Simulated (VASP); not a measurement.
Crystal: TePtSe.

```
Pt Te Se
1.0
     3.90767    0.00000    0.00000
    -1.95383    3.38414    0.00000
     0.00000    0.00000    5.34241
Pt Te Se
1 1 1
Direct
  0.33333 0.66667 0.99249
  0.00000 0.00000 0.25261
  0.66667 0.33333 0.75490
```

The cell comes from a database or a generator and needn't be the stable form of this composition.

* Program: VASP 6.6.1
* Task: relaxation of cell and atoms
* Functional: PW91
* Potentials or basis: VASP PAW PBE potentials, release 64 (Pt, Te, Se)
* Cutoff: 600 eV
* k mesh: 8 × 8 × 5
* Occupations: fermi-dirac, width 0.05 eV
* Spin: no spin polarisation

At the start: pressure 2.5 GPa; volume 23.55 Å³/atom.

Task: Where does the relaxation end?

Result: Over 21 steps the energy falls by 6.4 meV/atom; space group P3m1 (No. 156, to 0.05 Å).

The path:
```csv
step,energy change (eV),largest force (eV/Å),pressure (GPa),volume (Å³)
1,0.0000,0.3545,2.55,70.65
2,0.0173,0.4244,-3.58,74.54
3,-0.0144,0.0193,-0.13,72.17
4,-0.0144,0.0255,-0.10,72.14
5,-0.0153,0.0373,-0.09,72.03
6,-0.0168,0.0912,-0.05,71.70
7,-0.0168,0.1035,-0.01,71.63
8,-0.0177,0.0643,-0.20,71.50
9,-0.0184,0.0223,-0.50,71.19
10,-0.0187,0.0226,-0.40,71.01
11,-0.0190,0.0416,0.02,70.47
12,-0.0190,0.0371,-0.06,70.57
13,-0.0190,0.0363,-0.06,70.59
14,-0.0190,0.0280,-0.21,70.80
15,-0.0190,0.0358,-0.08,70.61
16,-0.0191,0.0284,-0.07,70.61
17,-0.0191,0.0102,0.01,70.61
18,-0.0191,0.0098,0.03,70.61
19,-0.0191,0.0101,0.02,70.61
20,-0.0191,0.0102,0.02,70.61
21,-0.0191,0.0067,0.01,70.63
```

Final structure:
```
CELL_PARAMETERS angstrom
3.95764 0.00000 0.00000
-1.97882 3.42741 0.00000
0.00000 0.00000 5.20694
ATOMIC_POSITIONS crystal
Pt 0.33333 0.66667 0.99178
Te 0.00000 0.00000 0.25965
Se 0.66667 0.33333 0.74856
```

Caveat: the PAW data sets were made with another functional, which shifts forces and pressure a little.

Run time: the PW91 cell relaxation behind this (3 atoms in its input) took 3.7 min on one MPI rank of Intel Xeon 6975P-C (Granite Rapids). Command: `mpirun -np 1 vasp_std > vasp.out`. The host was shared with other jobs, which can slow a run.
